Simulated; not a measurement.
# TiAu (Pm-3m): equation of state

How stiff is TiAu in PBEsol, and what volume does it want? The cell is scaled to several volumes.

Everything below comes from runs of the program. Logs are shortened: lines on timing, memory, paths and dates and some standing lists are left out, and cuts for length are marked.

### 1 The crystal as given

It takes space group Pm-3m (No. 221, cubic). Conventional cell: a = 3.254 Å, b = 3.254 Å, c = 3.254 Å, α = 90.00°, β = 90.00°, γ = 90.00°. Around Au (site symmetry m-3m) lie 8 Ti at 2.82 Å. Around Ti (site symmetry m-3m) lie 8 Au at 2.82 Å.

Measurements of this composition are mostly on another form, of space group No. 51.

### 2 Equation of state, PBEsol

Potentials or basis: all-electron LAPW, scalar-relativistic.

This step only gathers the single runs of the series.

What came out:

| Quantity | Value |
| --- | --- |
| Equilibrium volume | 16.65 Å³/atom |
| Bulk modulus | 159 GPa |
| Pressure derivative of the bulk modulus | 4.8 |

Energy against volume, from the lowest point:
```tsv
volume (Å³/atom)	energy (meV/atom)
16.194	6.23
16.538	0.00
16.883	1.16
17.228	8.87
17.572	22.41
17.917	41.11
18.261	64.39
```

The run has no spin-orbit coupling, so splittings on Au are missing.

Time and hardware: the PBEsol equation of state behind this (2 atoms in its input) took 94 s of wall time on one thread of Arm Neoverse V2. The host was shared, so the time is rough. The program was a development build.
